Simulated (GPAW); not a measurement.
# SnS2 (P6_3mc) in GPAW: a series of runs

Aim: see how the results for SnS2 move with the level of theory and the settings. Levels: PBEsol, LDA. Tasks: dielectric tensor.

Program: GPAW 26.7.0. These are calculated values, not measurements. Logs are shortened: lines on timing, memory, paths and dates and some standing lists are left out, and cuts for length are marked. The log counts tension as positive stress, the text compression.

## Step 1: Starting point

Symmetry: P6_3mc, No. 186, hexagonal system. The conventional cell has a = 3.676 Å, b = 3.676 Å, c = 12.339 Å, α = 90.00°, β = 90.00°, γ = 120.00°. Sn (site symmetry 3m) has 6 S at 2.58 Å as nearest neighbours. Around S (site symmetry 3m) lie 3 Sn at 2.58 Å. S (site symmetry 3m) has 3 Sn at 2.58 Å as nearest neighbours.

Measurements of this composition are mostly on another form, of space group No. 164.

## Step 2: Dielectric tensor, PBEsol

Contents of run.py:

```python
import numpy as np
from ase import Atoms
from ase.dft.bandgap import bandgap
from ase.io import write
from gpaw import GPAW, PW, setup_paths
from gpaw.response.df import DielectricFunction

setup_paths.insert(0, '.')

atoms = Atoms(['Sn', 'Sn', 'S', 'S', 'S', 'S'],
              cell=[[3.6758468805, 0.0, 0.0],
                    [-1.8379234402, 3.1833767789, 0.0],
                    [0.0, 0.0, 12.33894862]],
              scaled_positions=[[0.6666666667, 0.3333333333, 0.12501007],
                                [0.3333333333, 0.6666666667, 0.62501007],
                                [0.0, 0.0, 0.50658781],
                                [0.0, 0.0, 0.00658781],
                                [0.3333333333, 0.6666666667, 0.24340412],
                                [0.6666666667, 0.3333333333, 0.74340412]],
              pbc=True)

calc = GPAW(mode=PW(450),
            xc='PBEsol',
            kpts={'size': (7, 7, 2), 'gamma': True},
            occupations={'name': 'fermi-dirac', 'width': 0.001},
            nbands=43,
            convergence={'density': 1e-06},
            maxiter=150,
            txt='gpaw.txt')
atoms.calc = calc
energy = atoms.get_potential_energy()
calc.write('gs.gpw')
write('result.traj', atoms)
print(f'Energy: {energy:.6f} eV')
print('Fermi level:', round(calc.get_fermi_level(), 4), 'eV')
print(f'Gap: {bandgap(calc)[0]:.4f} eV, direct: {bandgap(calc, direct=True)[0]:.4f} eV')

for size in [(8, 8, 2), (12, 12, 3)]:
    name = 'x'.join(str(n) for n in size)
    dense = calc.fixed_density(kpts={'size': size, 'gamma': True},
                               nbands=80, convergence={'bands': 74, 'eigenstates': 1e-7},
                               update_fermi_level=True, txt=f'dense-{name}.txt')
    dense.write(f'{name}.gpw', mode='all')
    df = DielectricFunction(f'{name}.gpw', frequencies=np.array([0.0]), hilbert=False, eta=0.001,
                            ecut=80, nbands=74, intraband=False, txt=f'df-{name}.txt')
    for xc in ['RPA', 'LR0.1', 'ALDA']:
        for direction in ['x', 'y', 'z', [0, 1, 1], [1, 0, 1], [1, 1, 0]]:
            e0, e = df.get_macroscopic_dielectric_constant(xc=xc, direction=direction)
            print(f'{name} {xc} {direction}: {e0:.4f} without, {e:.4f} with local fields')
```

Potentials or basis: PAW data sets generated in the run's folder for this functional, pw.

Run with:

```sh
gpaw-setup -f PBEsol S Sn
OMP_NUM_THREADS=1 python run.py
```

gpaw.txt:

```text
__  _  _
 | _ |_)|_||  |
 |__||  | ||/\| - 26.7.0

Input parameters:
  mode=PW(ecut=450.00000000000006),
  convergence={'density': 1e-06},
  kpts=MonkhorstPack(size=(7, 7, 2), gamma=True),
  maxiter=150,
  nbands=43,
  occupations=Occupations(name='fermi-dirac', width=0.001),
  xc=XC(name='PBEsol')

Diagonalizing LCAO Hamiltonian
Converting LCAO to pw mode

            S

        Sn

       S

        S

            Sn

       S

Atoms  # Å, Bohr magnetons
|   | symbol |         x |        y |        z |    initial magnetic moments |
|---|--------|-----------|----------|----------|-----------------------------|
| 0 |     Sn |  1.837923 | 1.061126 | 1.542493 | ( 0.0000,  0.0000,  0.0000) |
| 1 |     Sn | -0.000000 | 2.122251 | 7.711967 | ( 0.0000,  0.0000,  0.0000) |
| 2 |      S |  0.000000 | 0.000000 | 6.250761 | ( 0.0000,  0.0000,  0.0000) |
| 3 |      S |  0.000000 | 0.000000 | 0.081287 | ( 0.0000,  0.0000,  0.0000) |
| 4 |      S | -0.000000 | 2.122251 | 3.003351 | ( 0.0000,  0.0000,  0.0000) |
| 5 |      S |  1.837923 | 1.061126 | 9.172825 | ( 0.0000,  0.0000,  0.0000) |

Unit cell  # Å
| periodic |         x |        y |         z |   lengths |     angles |
|----------|-----------|----------|-----------|-----------|------------|
|      yes |  3.675847 | 0.000000 |  0.000000 |  3.675847 |  90.000000 |
|      yes | -1.837923 | 3.183377 |  0.000000 |  3.675847 |  90.000000 |
|      yes |  0.000000 | 0.000000 | 12.338949 | 12.338949 | 120.000000 |

Number of symmetries: 6
Symmetry operations  # r_c * U_cc + t_c -> r_c
|   | kind |            matrix            |
|---|------|------------------------------|
| 0 |  σ   |  1, 1, 0,  0,-1, 0,  0, 0, 1 |
| 1 |  E   |  1, 0, 0,  0, 1, 0,  0, 0, 1 |
| 2 |  C3  |  0, 1, 0, -1,-1, 0,  0, 0, 1 |
| 3 |  σ   |  0,-1, 0, -1, 0, 0,  0, 0, 1 |
| 4 |  σ   | -1, 0, 0,  1, 1, 0,  0, 0, 1 |
| 5 |  C3  | -1,-1, 0,  1, 0, 0,  0, 0, 1 |

BZ-sampling:
  Number of BZ points: 98
  Number of IBZ points: 16

  Monkhorst-Pack size: [7, 7, 2]
  Monkhorst-Pack shift: [0.0, 0.0, 0.25]

K-points  # in reciprocal-cell coordinates
|     |                                coordinates |     weight |
|-----|--------------------------------------------|------------|
|   0 | (  0.00000000,   0.00000000,   0.00000000) | 0.01020408 |
|   1 | (  0.00000000,   0.00000000,   0.50000000) | 0.01020408 |
|   2 | (  0.14285714,   0.00000000,   0.00000000) | 0.06122449 |
|   3 | (  0.14285714,   0.00000000,   0.50000000) | 0.06122449 |
|   4 | (  0.28571429,  -0.14285714,   0.00000000) | 0.06122449 |
|   5 | (  0.28571429,  -0.14285714,   0.50000000) | 0.06122449 |
|   6 | (  0.28571429,   0.00000000,   0.00000000) | 0.06122449 |
|   7 | (  0.28571429,   0.00000000,   0.50000000) | 0.06122449 |
|   8 | (  0.42857143,  -0.14285714,   0.00000000) | 0.12244898 |
|   9 | (  0.42857143,  -0.14285714,   0.50000000) | 0.12244898 |
| ... |                                            |            |
|  15 | (  0.42857143,   0.42857143,   0.50000000) | 0.06122449 |

Plane wave coefficients: 3155
Cutoff: 450.00000000000006 eV

Spin-components: 1 (collinear spins)
Bands:           43
Projectors:      32
Spin-degeneracy: 2
Datatype:        complex128

Parallelization:
  kpt:    1
  domain: 1
  band:   1

Density:
  Valence electrons: 52.0
  Components: 1
  Grid points: [18 18 63]
  Charge: 0.0  # |e|

Potential:
  Grid points: [18 18 63]

species:
  Sn:
    name:    Tin
    Z:       50.0
    valence: 14
    core:    36
    charge:  0.0  # [|e|]
    compensation charges:
      type: gauss
      rc: 0.38  # [Å]
      lmax: 2
    cutoffs:
      filter: 2.23  # [Å]
      core: 2.35  # [Å]
    projectors
    | kind |    occ | energy [eV] | rcut [Å] |
    |------|--------|-------------|----------|
    |   5s |  2.000 |     -10.584 |    1.201 |
    |   5p |  2.000 |      -3.711 |    1.270 |
    |   4d | 10.000 |     -25.798 |    1.185 |
    |    s |        |      16.628 |    1.201 |
    |    p |        |      23.501 |    1.270 |
    |    d |        |       1.413 |    1.185 |

    Using partial waves for Sn as LCAO basis

  S:
    name:    Sulfur
    Z:       16.0
    valence: 6
    core:    10
    charge:  0.0  # [|e|]
    compensation charges:
      type: gauss
      rc: 0.24  # [Å]
      lmax: 2
    cutoffs:
      filter: 1.77  # [Å]
      core: 1.66  # [Å]
    projectors
    | kind |    occ | energy [eV] | rcut [Å] |
    |------|--------|-------------|----------|
    |   3s |  2.000 |     -17.192 |    0.974 |
    |   3p |  4.000 |      -6.978 |    0.979 |
    |    s |        |      10.020 |    0.974 |
    |    p |        |      20.234 |    0.979 |
    |    d |        |       0.000 |    0.900 |

    Using partial waves for S as LCAO basis

Reference energy: -379232.604010  # eV

eigensolver:
  PPCG
  Converge bands: occupied
  niter=2

density mixing:
  MSR1-Mixer
  Pratt-step length: 0.05
  Maximum mixing coefficient: 0.75
  Old densities: 10
  SVD Regularization: 0.005
  Good broyden scale: 1.0
  Trust region scale: 1.0
  Backstep threshold: 4.0
  History deletion threshold: 6.0
  Fourier metric: weight=20.0, sigma=0.015

occupation numbers:
  Fermi-Dirac:
    width: 0.0010  # eV

poisson solver:
  ecut: 3600.0000000000005  # eV

xc functional:
  name: PBEsol with 2 nearest neighbor stencil

convergence criteria:
- Maximum integral of absolute [dens]ity change: 1e-06 electrons / valence electron
- Maximum [total energy] change in last 3 cyles: 0.0005 eV / valence electron
- Maximum integral of absolute [eigenst]ate change: 4e-08 eV^2 / valence electron
maximum number of iterations: 150

SCF iterations
|iter     | |      energy | eigst |  dens |
|---------|-|-------------|-------|-------|
|iter:   1| |  -29.432171 | +0.36 |       |
|iter:   2| |  -29.506870 | -1.27 | -1.15 |
|iter:   3| |  -29.026495 | -1.78 | -1.21 |
|iter:   4| |  -28.891342 | -2.40 | -1.49 |
|iter:   5| |  -28.885897 | -2.68 | -1.79 |
|iter:   6| |  -28.822578 | -3.13 | -1.97 |
|iter:   7| |  -28.822132 | -4.53 | -2.64 |
|iter:   8| |  -28.822035c| -4.97 | -3.03 |
|iter:   9| |  -28.822021c| -6.08 | -3.59 |
|iter:  10| |  -28.822021c| -7.04 | -3.95 |
|iter:  11| |  -28.822021c| -7.89c| -4.48 |
|iter:  12| |  -28.822021c| -8.10c| -4.89 |
|iter:  13| |  -28.822021c| -8.58c| -5.54 |
|iter:  14| |  -28.822021c| -9.10c| -5.97 |
|iter:  15| |  -28.822021c| -9.51c| -6.48c|

Converged in 15 steps
Energy contributions relative to reference atoms: (reference = -379232.604010)

Energy contributions:
  Kinetic:          36.246253
  Coulomb:         -33.817500
  Zero:              0.073849
  External:          0.000000
  Xc:              -31.324623
  Entropy:          -0.000000
  Spinorbit:         0.000000
  ----------------------------
  Free energy:     -28.822021
  Extrapolated:    -28.822021

dipole moment: (-11.801866, -20.441442, -37.796958)  # |e|*Ang

Fermi level: 4.608
Eigenvalues  # (at kpt = [0.000, 0.000, 0.000])
| band index |      eig [eV] | occ [0-2] |
|------------|---------------|-----------|
|          0 |       -16.942 |     2.000 |
|        ... |               |           |
|         18 |         3.172 |     2.000 |
|         19 |         3.234 |     2.000 |
|         20 |         3.234 |     2.000 |
|         21 |         3.564 |     2.000 |
|         22 |         3.564 |     2.000 |
|         23 |         3.637 |     2.000 |
[... 8 lines left out ...]
|         32 |         9.098 |     0.000 |
|         33 |         9.098 |     0.000 |
|        ... |               |           |
|         42 |        15.353 |     0.000 |

Gap: 1.433 eV
Transition (v -> c):
  (s=0, k=4, n=25, [0.29, -0.14, 0.00]) -> (s=0, k=10, n=26, [0.43, 0.00, 0.00])
Direct/indirect transitions are different
Direct gap: 1.639 eV
Transition at: (s=0, k=10, n=25, [0.43, 0.00, 0.00])
# Writing to gs.gpw (mode='')
```

Run time: 12 min. Hardware: 1 thread of AMD EPYC 7R43 (Zen 3), shared host; peak memory 2.4 GiB.

What came out:

| Quantity | Value |
| --- | --- |
| Free energy | -28.8220 eV |
| Band gap on the k mesh | 1.43 eV, indirect (least direct gap 1.64 eV) |
| Electronic dielectric tensor (diagonal) | 7.60, 7.60, 4.65 |

Electronic dielectric tensor:
```
7.60 0.00 0.00
0.00 7.60 0.00
0.00 0.00 4.65
```

Caveat: the long-wavelength limit can be off by a per cent or two; spin-orbit coupling is left out, which moves the levels of the heavy elements; an odd mesh through Γ misses points on the zone boundary, where band edges often lie.

## Step 3: Dielectric tensor, LDA

run.py: that of step 2 with these lines changed.

```diff
@@ -4,6 +4,4 @@
 from ase.io import write
-from gpaw import GPAW, PW, setup_paths
+from gpaw import GPAW, PW
 from gpaw.response.df import DielectricFunction
-
-setup_paths.insert(0, '.')
 
@@ -22,3 +20,3 @@
 calc = GPAW(mode=PW(450),
-            xc='PBEsol',
+            xc='LDA',
             kpts={'size': (7, 7, 2), 'gamma': True},
@@ -45,3 +43,3 @@
                             ecut=80, nbands=74, intraband=False, txt=f'df-{name}.txt')
-    for xc in ['RPA', 'LR0.1', 'ALDA']:
+    for xc in ['RPA', 'LR0.3', 'ALDA_X']:
         for direction in ['x', 'y', 'z', [0, 1, 1], [1, 0, 1], [1, 1, 0]]:
```

Potentials or basis: the program's PAW data sets (release 1.2.1) made for this functional, pw.

Run with:

```sh
OMP_NUM_THREADS=1 python run.py
```

gpaw.txt:

```text
__  _  _
 | _ |_)|_||  |
 |__||  | ||/\| - 26.7.0

Input parameters:
  mode=PW(ecut=450.00000000000006),
  convergence={'density': 1e-06},
  kpts=MonkhorstPack(size=(7, 7, 2), gamma=True),
  maxiter=150,
  nbands=43,
  occupations=Occupations(name='fermi-dirac', width=0.001),
  xc=XC(name='LDA')

Diagonalizing LCAO Hamiltonian
Converting LCAO to pw mode

            S

        Sn

       S

        S

            Sn

       S

Atoms  # Å, Bohr magnetons
|   | symbol |         x |        y |        z |    initial magnetic moments |
|---|--------|-----------|----------|----------|-----------------------------|
| 0 |     Sn |  1.837923 | 1.061126 | 1.542493 | ( 0.0000,  0.0000,  0.0000) |
| 1 |     Sn | -0.000000 | 2.122251 | 7.711967 | ( 0.0000,  0.0000,  0.0000) |
| 2 |      S |  0.000000 | 0.000000 | 6.250761 | ( 0.0000,  0.0000,  0.0000) |
| 3 |      S |  0.000000 | 0.000000 | 0.081287 | ( 0.0000,  0.0000,  0.0000) |
| 4 |      S | -0.000000 | 2.122251 | 3.003351 | ( 0.0000,  0.0000,  0.0000) |
| 5 |      S |  1.837923 | 1.061126 | 9.172825 | ( 0.0000,  0.0000,  0.0000) |

Unit cell  # Å
| periodic |         x |        y |         z |   lengths |     angles |
|----------|-----------|----------|-----------|-----------|------------|
|      yes |  3.675847 | 0.000000 |  0.000000 |  3.675847 |  90.000000 |
|      yes | -1.837923 | 3.183377 |  0.000000 |  3.675847 |  90.000000 |
[... 126 lines left out ...]
  Fourier metric: weight=20.0, sigma=0.015

occupation numbers:
  Fermi-Dirac:
    width: 0.0010  # eV

poisson solver:
  ecut: 3600.0000000000005  # eV

xc functional:
  name: None

convergence criteria:
- Maximum integral of absolute [dens]ity change: 1e-06 electrons / valence electron
- Maximum [total energy] change in last 3 cyles: 0.0005 eV / valence electron
- Maximum integral of absolute [eigenst]ate change: 4e-08 eV^2 / valence electron
maximum number of iterations: 150

SCF iterations
|iter     | |      energy | eigst |  dens |
|---------|-|-------------|-------|-------|
|iter:   1| |  -31.069304 | +0.35 |       |
|iter:   2| |  -31.137015 | -1.27 | -1.15 |
|iter:   3| |  -30.630401 | -1.77 | -1.21 |
|iter:   4| |  -30.487641 | -2.42 | -1.49 |
|iter:   5| |  -30.486089 | -2.69 | -1.79 |
|iter:   6| |  -30.418694 | -3.11 | -1.95 |
|iter:   7| |  -30.418146 | -4.53 | -2.63 |
|iter:   8| |  -30.418012c| -4.94 | -3.02 |
|iter:   9| |  -30.417998c| -6.09 | -3.58 |
|iter:  10| |  -30.417997c| -7.05 | -3.94 |
|iter:  11| |  -30.417997c| -7.93c| -4.49 |
|iter:  12| |  -30.417997c| -8.07c| -4.87 |
|iter:  13| |  -30.417997c| -8.58c| -5.60 |
|iter:  14| |  -30.417997c| -9.12c| -6.04c|

Converged in 14 steps
Energy contributions relative to reference atoms: (reference = -379029.509396)

Energy contributions:
  Kinetic:          33.320566
  Coulomb:         -31.157223
  Zero:              0.029684
  External:          0.000000
  Xc:              -32.611024
  Entropy:          -0.000000
  Spinorbit:         0.000000
  ----------------------------
  Free energy:     -30.417997
  Extrapolated:    -30.417997

dipole moment: (-11.787921, -20.417277, -37.731523)  # |e|*Ang

Fermi level: 4.393
Eigenvalues  # (at kpt = [0.000, 0.000, 0.000])
| band index |      eig [eV] | occ [0-2] |
|------------|---------------|-----------|
|          0 |       -17.078 |     2.000 |
|        ... |               |           |
|         18 |         3.011 |     2.000 |
|         19 |         3.074 |     2.000 |
|         20 |         3.074 |     2.000 |
|         21 |         3.422 |     2.000 |
|         22 |         3.422 |     2.000 |
|         23 |         3.497 |     2.000 |
[... 8 lines left out ...]
|         32 |         8.873 |     0.000 |
|         33 |         8.873 |     0.000 |
|        ... |               |           |
|         42 |        15.176 |     0.000 |

Gap: 1.328 eV
Transition (v -> c):
  (s=0, k=4, n=25, [0.29, -0.14, 0.00]) -> (s=0, k=10, n=26, [0.43, 0.00, 0.00])
Direct/indirect transitions are different
Direct gap: 1.533 eV
Transition at: (s=0, k=10, n=25, [0.43, 0.00, 0.00])
# Writing to gs.gpw (mode='')
```

Run time: 14 min. Hardware: 1 thread of Arm Neoverse V2, shared host; peak memory 2.4 GiB.

Results:

```
Free energy                             : -30.4180 eV
Band gap on the k mesh                  : 1.33 eV, indirect (least direct gap 1.53 eV)
Electronic dielectric tensor (diagonal) : 7.91, 7.91, 4.91
```

Electronic dielectric tensor:
```
7.91 0.00 0.00
0.00 7.91 0.00
0.00 0.00 4.91
```

Caveat: the long-wavelength limit can be off by a per cent or two; spin-orbit coupling is left out, which moves the levels of the heavy elements; an odd mesh through Γ misses points on the zone boundary, where band edges often lie.
